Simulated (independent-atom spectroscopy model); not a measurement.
## Na₃AuS₂: electron backscattering and penetration

Material: Na₃AuS₂, density 3.923 g/cm³ (from a cell in the Crystallography Open Database). Monte Carlo simulation with 6000 electron tracks, free-atom Dirac elastic cross sections and the Joy-Luo stopping power; no straggling, secondaries or channelling.

Beam tilt 0° from the normal.

```
beam (keV)  backscatter coefficient  mean exit energy / beam energy  depth holding 99 % of tracks (nm)  median deposition depth (nm)  radius holding 90 % of exits (nm)
         2                     0.32                            0.69                                 75                            23                                 34
        25                     0.36                            0.72                               3400                          1000                               1900
        50                     0.39                            0.74                              11000                          3200                               5600
```

Run: 2.1 s of CPU time on 1 thread of Intel(R) Xeon(R) Processor @ 2.60GHz (shared host), peak memory 0.87 GiB.
